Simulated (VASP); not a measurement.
# BaSrO2 (R-3m) in VASP: a series of runs

Runs on BaSrO2. Level: PBE. Tasks: single point.

Program: VASP 6.6.1. These are calculated values, not measurements. Logs are shortened: lines on timing, memory, paths and dates and some standing lists are left out, and cuts for length are marked.

## (1) The structure

The structure is trigonal, space group R-3m (No. 166). Conventional cell: a = 4.116 Å, b = 4.116 Å, c = 16.176 Å, α = 90.00°, β = 90.00°, γ = 120.00°. Ba (site symmetry -3m) has 6 O at 2.78 Å as nearest neighbours. Sr (site symmetry -3m) has 6 O at 2.69 Å as nearest neighbours. O (site symmetry 3m) has 3 Sr at 2.69 Å and 3 Ba at 2.78 Å as nearest neighbours.

The cell comes from a database or a generator and needn't be the stable form of this composition.

## (2) Single point, PBE

File INCAR:

```
SYSTEM = BaSrO2
PREC = Accurate
ENCUT = 520
EDIFF = 1E-7
ISMEAR = 0
SIGMA = 0.05
LREAL = .FALSE.
LASPH = .TRUE.
NELM = 100
ALGO = Fast
ISIF = 2
LWAVE = .FALSE.
LCHARG = .TRUE.
GGA = PE
LELF = .TRUE.
LVHAR = .TRUE.
NBANDS = 24
```

File KPOINTS:

```
Automatic mesh
0
G
  9 9 9
  0 0 0
```

File POSCAR:

```
BaSrO2
1.0
    2.0581112817      1.1882511025      5.3921086935
   -2.0581112817      1.1882511025      5.3921086935
    0.0000000000     -2.3765022050      5.3921086935
Ba Sr O
1 1 2
Direct
    0.0000000000      0.0000000000      0.0000000000
    0.5000000000      0.5000000000      0.5000000000
    0.7555010000      0.7555010000      0.7555010000
    0.2444990000      0.2444990000      0.2444990000
```

Potentials or basis: VASP PAW PBE potentials, release 64 (Ba_sv, Sr_sv, O).

Command:

```bash
cat potpaw_PBE.64/Ba_sv/POTCAR potpaw_PBE.64/Sr_sv/POTCAR potpaw_PBE.64/O/POTCAR > POTCAR
mpirun -np 1 vasp_std > vasp.out
```

OUTCAR:

```text
SYSTEM = BaSrO2
   PREC = Accurate
   ENCUT = 520
   EDIFF = 1E-7
   ISMEAR = 0
   LREAL = .FALSE.
   LASPH = .TRUE.
   NELM = 100
   ISIF = 2
   GGA = PE

 ion  position               nearest neighbor table
   1  0.000  0.000  0.000-   3 2.78   4 2.78   3 2.78   3 2.78   4 2.78   4 2.78   2 3.59   2 3.59
                             2 3.59   2 3.59   2 3.59   2 3.59
   2  0.500  0.500  0.500-   4 2.69   3 2.69   4 2.69   4 2.69   3 2.69   3 2.69   1 3.59   1 3.59
                             1 3.59   1 3.59   1 3.59   1 3.59
   3  0.756  0.756  0.756-   2 2.69   2 2.69   2 2.69   1 2.78   1 2.78   1 2.78
   4  0.244  0.244  0.244-   2 2.69   2 2.69   2 2.69   1 2.78   1 2.78   1 2.78

  LATTYP: Found a trigonal (rhomboedric) cell.
 ALAT       =     5.8925884714
 COS(alpha) =     0.7560192968

  Lattice vectors:

 A1 = (   2.0581112817,   1.1882511025,   5.3921086935)
 A2 = (  -2.0581112817,   1.1882511025,   5.3921086935)
 A3 = (   0.0000000000,  -2.3765022050,   5.3921086935)

Analysis of symmetry for initial positions (statically):
=====================================================================
 Subroutine PRICEL returns:
 Original cell was already a primitive cell.

 Routine SETGRP: Setting up the symmetry group for a
 trigonal (rhombohedral) supercell.

 Subroutine GETGRP returns: Found 12 space group operations
 (whereof 12 operations were pure point group operations)
 out of a pool of 12 trial point group operations.

The static configuration has the point symmetry D_3d.

Analysis of symmetry for dynamics (positions and initial velocities):
=====================================================================
 Subroutine PRICEL returns:
 Original cell was already a primitive cell.

 Routine SETGRP: Setting up the symmetry group for a
 trigonal (rhombohedral) supercell.

 Subroutine GETGRP returns: Found 12 space group operations
 (whereof 12 operations were pure point group operations)
 out of a pool of 12 trial point group operations.

The dynamic configuration has the point symmetry D_3d.

 Subroutine INISYM returns: Found 12 space group operations
 (whereof 12 operations are pure point group operations),
 and found     1 'primitive' translations

----------------------------------------------------------------------------------------

                                     Primitive cell

  volume of cell :      79.1201

  direct lattice vectors                    reciprocal lattice vectors
     2.058111282  1.188251102  5.392108693     0.242941188  0.140262160  0.061818734
    -2.058111282  1.188251102  5.392108693    -0.242941188  0.140262160  0.061818734
     0.000000000 -2.376502205  5.392108693     0.000000000 -0.280524321  0.061818734

  length of vectors
     5.892588471  5.892588471  5.892588471     0.287255027  0.287255027  0.287255027

  position of ions in fractional coordinates (direct lattice)
     0.000000000  0.000000000  0.000000000
     0.500000000  0.500000000  0.500000000
     0.755501000  0.755501000  0.755501000
     0.244499000  0.244499000  0.244499000

  ion indices of the primitive-cell ions
   primitive index   ion index
                 1           1
                 2           2
                 3           3
                 4           4

----------------------------------------------------------------------------------------

 KPOINTS: Automatic mesh

Automatic generation of k-mesh.
 Grid dimensions read from file:
 generate k-points for:    9    9    9

 Generating k-lattice:

  Cartesian coordinates                     Fractional coordinates (reciprocal lattice)
     0.026993465  0.015584684  0.006868748     0.111111111  0.000000000  0.000000000
    -0.026993465  0.015584684  0.006868748     0.000000000  0.111111111  0.000000000
     0.000000000 -0.031169369  0.006868748     0.000000000  0.000000000  0.111111111

  Length of vectors
     0.031917225  0.031917225  0.031917225

  Shift w.r.t. Gamma in fractional coordinates (k-lattice)
     0.000000000  0.000000000  0.000000000

 Subroutine IBZKPT returns following result:
 ===========================================

 Found     85 irreducible k-points:

 Following reciprocal coordinates:
            Coordinates               Weight
  0.000000  0.000000  0.000000      1.000000
  0.111111  0.000000  0.000000      6.000000
  0.222222  0.000000  0.000000      6.000000
  0.333333  0.000000 -0.000000      6.000000
  0.444444  0.000000  0.000000      6.000000
  0.111111  0.111111  0.000000      6.000000
[... 16 lines left out ...]
 -0.333333  0.333333  0.000000      6.000000
  0.444444  0.444444  0.000000      6.000000
 [... further k-points ...]
   k-points           NKPTS =     85   k-points in BZ     NKDIM =     85   number of bands    NBANDS=     24
   number of dos      NEDOS =    301   number of ions     NIONS =      4
   total plane-waves  NPLWV = 110592
   dimension x,y,z NGX =    48 NGY =   48 NGZ =   48
   dimension x,y,z NGXF=    96 NGYF=   96 NGZF=   96
[... 72 lines left out ...]
  band No.  band energies     occupation
      1     -31.5769      2.00000
      2     -24.0295      2.00000
      3     -14.5162      2.00000
      4     -13.4347      2.00000
      5     -13.4347      2.00000
      6     -13.2888      2.00000
[... 16 lines left out ...]
     23       9.3441      0.00000
     24      10.2517      0.00000

 k-point     2 :       0.1111    0.0000    0.0000
  band No.  band energies     occupation
      1     -31.5744      2.00000
      2     -24.0184      2.00000
      3     -14.4663      2.00000
      4     -13.7239      2.00000
      5     -13.4427      2.00000
      6     -13.0522      2.00000
[... 16 lines left out ...]
     23       9.4647      0.00000
     24       9.8187      0.00000

 k-point     3 :       0.2222    0.0000    0.0000
  band No.  band energies     occupation
      1     -31.5681      2.00000
      2     -23.9900      2.00000
      3     -14.3479      2.00000
      4     -14.0322      2.00000
      5     -13.4627      2.00000
      6     -12.9768      2.00000
[... 16 lines left out ...]
     23       9.6992      0.00000
     24       9.7772      0.00000

 k-point     4 :       0.3333    0.0000   -0.0000
  band No.  band energies     occupation
      1     -31.5609      2.00000
      2     -23.9570      2.00000
      3     -14.3614      2.00000
      4     -14.0707      2.00000
      5     -13.4852      2.00000
      6     -13.2457      2.00000
[... 16 lines left out ...]
     23       9.4763      0.00000
     24       9.8928      0.00000

 k-point     5 :       0.4444    0.0000    0.0000
  band No.  band energies     occupation
      1     -31.5562      2.00000
      2     -23.9352      2.00000
      3     -14.4610      2.00000
      4     -13.8909      2.00000
      5     -13.5380      2.00000
      6     -13.4998      2.00000
[... 16 lines left out ...]
     23       9.4162      0.00000
     24       9.5264      0.00000

 k-point     6 :       0.1111    0.1111    0.0000
  band No.  band energies     occupation
      1     -31.5744      2.00000
      2     -24.0186      2.00000
      3     -14.4600      2.00000
      4     -13.7330      2.00000
      5     -13.4437      2.00000
      6     -13.0581      2.00000
[... 16 lines left out ...]
     23       9.5547      0.00000
     24       9.7273      0.00000
[... 379 lines left out ...]
 k-point    21 :       0.4444    0.3333    0.0000
  band No.  band energies     occupation
      1     -31.5572      2.00000
      2     -23.9386      2.00000
      3     -14.5176      2.00000
      4     -14.0111      2.00000
      5     -13.6463      2.00000
      6     -13.0353      2.00000
[... 16 lines left out ...]
     23      10.2735      0.00000
     24      10.5717      0.00000

 k-point    22 :      -0.4444    0.3333    0.0000
  band No.  band energies     occupation
      1     -31.5541      2.00000
      2     -23.9234      2.00000
      3     -14.4589      2.00000
      4     -14.0652      2.00000
      5     -13.8365      2.00000
      6     -12.8655      2.00000
[... 16 lines left out ...]
     23      10.5255      0.00000
     24      10.6479      0.00000

 k-point    23 :      -0.3333    0.3333    0.0000
  band No.  band energies     occupation
      1     -31.5529      2.00000
      2     -23.9177      2.00000
      3     -14.2787      2.00000
      4     -14.2604      2.00000
      5     -13.8622      2.00000
      6     -12.7426      2.00000
[... 16 lines left out ...]
     23      10.2155      0.00000
     24      10.7474      0.00000

 k-point    24 :       0.4444    0.4444    0.0000
  band No.  band energies     occupation
      1     -31.5561      2.00000
      2     -23.9327      2.00000
      3     -14.6257      2.00000
      4     -13.9093      2.00000
      5     -13.5107      2.00000
      6     -13.2639      2.00000
[... 16 lines left out ...]
     23      10.4447      0.00000
     24      10.6735      0.00000

 [... further k-points ...]

------------------------ aborting loop because EDIFF is reached ----------------------------------------

  FORCE on cell =-STRESS in cart. coord.  units (eV):
  Direction    XX          YY          ZZ          XY          YZ          ZX
  --------------------------------------------------------------------------------------
  -------------------------------------------------------------------------------------
  Total       -2.5977370     -2.5977370      3.1374136      0.0000000     -0.0000000      0.0000000
  in kB      -52.6040035    -52.6040035     63.5324186      0.0000000     -0.0000000      0.0000000
  external PRESSURE =     -13.8918628 kB  Pullay stress =       0.0000000 kB

 VOLUME and BASIS-vectors are now :
 -----------------------------------------------------------------------------
  energy-cutoff  :      520.00
  volume of cell :       79.12
      direct lattice vectors                 reciprocal lattice vectors
     2.058111282  1.188251102  5.392108693     0.242941188  0.140262160  0.061818734
    -2.058111282  1.188251102  5.392108693    -0.242941188  0.140262160  0.061818734
     0.000000000 -2.376502205  5.392108693     0.000000000 -0.280524321  0.061818734

 POSITION                                       TOTAL-FORCE (eV/Angst)
 -----------------------------------------------------------------------------------
      0.00000      0.00000      0.00000         0.000000      0.000000      0.000000
      0.00000      0.00000      8.08816         0.000000      0.000000      0.000000
      0.00000      0.00000     12.22123         0.000000      0.000000     -0.036796
      0.00000      0.00000      3.95510         0.000000     -0.000000      0.036796
 -----------------------------------------------------------------------------------
    total drift:                                0.000000      0.000000     -0.000000

  FREE ENERGIE OF THE ION-ELECTRON SYSTEM (eV)
  ---------------------------------------------------
  free  energy   TOTEN  =       -23.2311106352 eV

  energy  without entropy=      -23.2311106352  energy(sigma->0) =      -23.23111064
```

It took 5.2 min on 1 thread of Intel Xeon 6975P-C (Granite Rapids), shared host; peak memory 0.43 GiB.

Results:

```yaml
Free_energy: -23.2311 eV
Pressure: -1.4 GPa
Largest_force: 0.037 eV/Å
Band_gap_on_the_k_mesh: 2.45 eV, indirect (least direct gap 2.56 eV)
```

Forces on the atoms (eV/Å):
```
Ba   0.000  0.000  0.000
Sr   0.000  0.000  0.000
O    0.000  0.000 -0.037
O    0.000  0.000  0.037
```

Stress tensor (GPa, compression positive):
```
-5.26  0.00  0.00
 0.00 -5.26  0.00
 0.00  0.00  6.35
```

Caveat: spin-orbit coupling is left out, which moves the levels of the heavy elements; an odd mesh through Γ misses points on the zone boundary, where band edges often lie.

## (3) Single point, PBE

File INCAR:

```
PREC = Accurate ; ENCUT = 520
EDIFF = 1E-6 ; ISMEAR = 0
SIGMA = 0.05 ; LREAL = False
LASPH = True ; NELM = 100
ALGO = Fast ; ISIF = 2
LWAVE = False ; LCHARG = False
GGA = PE ; NBANDS = 24
```

File KPOINTS:

```
Automatic mesh
0
Gamma
  9 9 9
```

File POSCAR:

```
BaSrO2
1.0
    1.8797600522      1.0852799721      6.4638536188
   -1.8797600522      1.0852799721      6.4638536188
    0.0000000000     -2.1705599443      6.4638536188
Ba Sr O
1 1 2
Direct
    0.0000000000      0.0000000000      0.0000000000
    0.5000000000      0.5000000000      0.5000000000
    0.7555010000      0.7555010000      0.7555010000
    0.2444990000      0.2444990000      0.2444990000
```

Potentials or basis: VASP PAW PBE potentials, release 64 (Ba_sv, Sr_sv, O).

Command:

```bash
cat potpaw_PBE.64/Ba_sv/POTCAR potpaw_PBE.64/Sr_sv/POTCAR potpaw_PBE.64/O/POTCAR > POTCAR
mpirun -np 1 vasp_std > vasp.out
```

Run time: 6.6 min. Hardware: 1 thread of Intel Xeon 6975P-C (Granite Rapids), shared host; peak memory 0.5 GiB.

The run converged. Its results:

| Item | Value |
| --- | --- |
| Free energy | -23.7258 eV |
| Pressure | 0.0 GPa |
| Largest force | 0.039 eV/Å |
| Band gap on the k mesh | 2.58 eV, indirect (least direct gap 2.59 eV) |

Forces in eV/Å, atoms in the order of the input:
```
Ba   0.000  0.000  0.000
Sr   0.000  0.000  0.000
O    0.000  0.000 -0.039
O    0.000  0.000  0.039
```

Stress tensor (GPa, compression positive):
```
 1.50  0.00  0.00
 0.00  1.50  0.00
 0.00  0.00 -3.09
```

Levels at points of the mesh, in eV from the valence-band top:
```
           k point  band 14  band 15  band 16  band 17  band 18  band 19
(0.00, 0.00, 0.00)    -0.04     0.00     0.00     3.54     4.61     5.45
```

Caveat: spin-orbit coupling is left out, which moves the levels of the heavy elements; an odd mesh through Γ misses points on the zone boundary, where band edges often lie. As with any semilocal functional, this PBE gap is likely too small.

## (4) Single point, PBE

File INCAR:

```
PREC     = Accurate       # precision mode
ENCUT    = 520            # plane-wave cutoff, eV
EDIFF    = 1E-6           # SCF threshold, eV
ISMEAR   = 0              # smearing method
SIGMA    = 0.05           # smearing width, eV
LREAL    = F              # projectors in reciprocal space
LASPH    = T              # aspherical terms in the spheres
NELM     = 100            # most SCF steps
ALGO     = Fast           # electronic algorithm
ISIF     = 2              # what is computed and relaxed
LWAVE    = F              # write WAVECAR
LCHARG   = T              # write CHGCAR
GGA      = PE             # functional
LELF     = T              # ELF
LVHAR    = T            
NBANDS   = 24             # bands
```

KPOINTS is that of step 3.

File POSCAR:

```
BaSrO2
1.0
    1.7505898182      1.0107035028      7.4529386844
   -1.7505898182      1.0107035028      7.4529386844
    0.0000000000     -2.0214070055      7.4529386844
Ba Sr O
1 1 2
Direct
    0.0000000000      0.0000000000      0.0000000000
    0.5000000000      0.5000000000      0.5000000000
    0.7555010000      0.7555010000      0.7555010000
    0.2444990000      0.2444990000      0.2444990000
```

Command:

```bash
cat potpaw_PBE.64/Ba_sv/POTCAR potpaw_PBE.64/Sr_sv/POTCAR potpaw_PBE.64/O/POTCAR > POTCAR
mpirun -np 1 vasp_std > vasp.out
```

It took 8 min on 1 thread of Intel Xeon 6975P-C (Granite Rapids), shared host; peak memory 0.6 GiB.

It converged, with:

```
Free energy            : -22.4066 eV
Pressure               : -2.0 GPa
Largest force          : 0.105 eV/Å
Band gap on the k mesh : 1.34 eV, indirect (least direct gap 1.49 eV)
```

Forces on the atoms (eV/Å):
```
Ba   0.000  0.000  0.000
Sr   0.000  0.000  0.000
O    0.000  0.000 -0.105
O    0.000  0.000  0.105
```

Stress tensor (GPa, compression positive):
```
  9.88   0.00   0.00
  0.00   9.88   0.00
  0.00   0.00 -25.88
```

Levels at points of the mesh, in eV from the valence-band top:
| k point | band 13 | band 14 | band 15 | band 16 | band 17 | band 18 | band 19 | band 20 |
| --- | --- | --- | --- | --- | --- | --- | --- | --- |
| (0.00, 0.00, 0.00) | -0.58 | -0.53 | 0.00 | 0.00 | 1.87 | 3.78 | 4.51 | 4.51 |

Caveat: spin-orbit coupling is left out, which moves the levels of the heavy elements; an odd mesh through Γ misses points on the zone boundary, where band edges often lie.

## (5) Single point, PBE

File INCAR:

```
SYSTEM = BaSrO2
ALGO     = Fast           ! electronic algorithm
EDIFF    = 1E-6           ! SCF threshold, eV
ENCUT    = 520            ! plane-wave cutoff, eV
GGA      = PE             ! functional
ISIF     = 2              ! what is computed and relaxed
ISMEAR   = 0              ! smearing method
LASPH    = .True.         ! aspherical terms in the spheres
LCHARG   = .False.        ! write CHGCAR
LREAL    = .False.        ! projectors in reciprocal space
LWAVE    = .False.        ! write WAVECAR
NBANDS   = 24             ! bands
NELM     = 100            ! most SCF steps
PREC     = Accurate       ! precision mode
SIGMA    = 0.05           ! smearing width, eV
```

File KPOINTS:

```
k-points
0
Gamma
  9 9 9
  0 0 0
```

File POSCAR:

```
BaSrO2
1.0
    1.9367568675      1.1181870988      6.0890022627
   -1.9367568675      1.1181870988      6.0890022627
    0.0000000000     -2.2363741977      6.0890022627
Ba Sr O
1 1 2
Direct
    0.0000000000      0.0000000000      0.0000000000
    0.5000000000      0.5000000000      0.5000000000
    0.7555010000      0.7555010000      0.7555010000
    0.2444990000      0.2444990000      0.2444990000
```

Command:

```bash
cat potpaw_PBE.64/Ba_sv/POTCAR potpaw_PBE.64/Sr_sv/POTCAR potpaw_PBE.64/O/POTCAR > POTCAR
mpirun -np 1 vasp_std > vasp.out
```

It took 4 min on 1 thread of Intel Xeon 6975P-C (Granite Rapids), shared host; peak memory 0.44 GiB.

It converged, with:

- Free energy: -23.7357 eV
- Pressure: 0.1 GPa
- Largest force: 0.030 eV/Å
- Band gap on the k mesh: 2.62 eV, indirect (least direct gap 2.64 eV)

Forces in eV/Å, atoms in the order of the input:
```
Ba   0.000  0.000  0.000
Sr   0.000  0.000  0.000
O    0.000  0.000 -0.030
O    0.000  0.000  0.030
```

Stress tensor (GPa, compression positive):
```
-1.05  0.00  0.00
 0.00 -1.05  0.00
 0.00  0.00  2.40
```

Levels at points of the mesh, in eV from the valence-band top:
| k point | band 13 | band 14 | band 15 | band 16 | band 17 | band 18 | band 19 | band 20 |
| --- | --- | --- | --- | --- | --- | --- | --- | --- |
| (0.00, 0.00, 0.00) | -1.23 | -0.09 | -0.09 | 0.00 | 3.56 | 5.06 | 5.19 | 5.19 |

Caveat: spin-orbit coupling is left out, which moves the levels of the heavy elements; an odd mesh through Γ misses points on the zone boundary, where band edges often lie.
